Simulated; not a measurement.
**K₂CO₃: do the settings matter for the field gradients?**

Cell: a Materials Project structure (computed, not necessarily an observed phase), its atoms then relaxed with PBE in this cell.

Space group P6_3/mmc (No. 194); a = 5.7421, c = 6.8159 Å, γ = 120.00°.

```
site  Wyckoff  site symmetry       x       y       z
  K1       2c           -6m2  0.6667  0.3333  0.7500
  K3       2a           -3m.  0.0000  0.0000  0.5000
   C       2d           -6m2  0.3333  0.6667  0.7500
   O       6h            mm2  0.5943  0.7972  0.7500
```

One atom of each set is listed.

Reference run. The numbers come from a DFT calculation (PBE, plane waves and PAW, scalar-relativistic, 420 eV cutoff, Γ-centred 4×4×3 k-points, Fermi–Dirac smearing 0.02 eV).

(1) The input is changed as follows: `hamiltonian.dispersion`: not typed → d3bj; `kpoints.mp_grid.shift`: not typed → [0.5, 0.5, 0.5]; `hamiltonian.xc`: pbe → r2scan. What happens to V_zz (10²¹ V/m²) and η?

Results:

(1) 

```
site  V_zz reference  η reference  V_zz changed  η changed
  K1            4.33         0.00          4.51       0.00
  K3           -0.49         0.00         -0.45       0.00
   C            2.62         0.00          3.10       0.00
   O          -11.64         0.99        -12.08       0.99
```

The largest change of V_zz is on C, from 2.62 to 3.10. In per cent, |V_zz| changes by +4 on K, +18 on C, +4 on O (all sites that start above 0.5). The dispersion term itself leaves the density as it is. The cutoff that the program takes moves with it, from 420 to 500 eV. At these positions, which the reference run relaxed to, the changed run has forces up to 0.5 eV/Å, so its atoms aren't at their own equilibrium. New warnings: dispersion damping borrowed, symmetry narrowed by mesh.

Of two timed runs behind this (inputs of 12 atoms), the shorter needed 13 s of wall time and the longer 24 s, on one thread of Arm Neoverse V1. Launch command: `dft run input.yaml --threads 1 --pin off --max-ram 3072MiB --backend cpu --events-out ev --progress --plain --runs-dir out`. The hosts were shared with other jobs. The program was a development build.
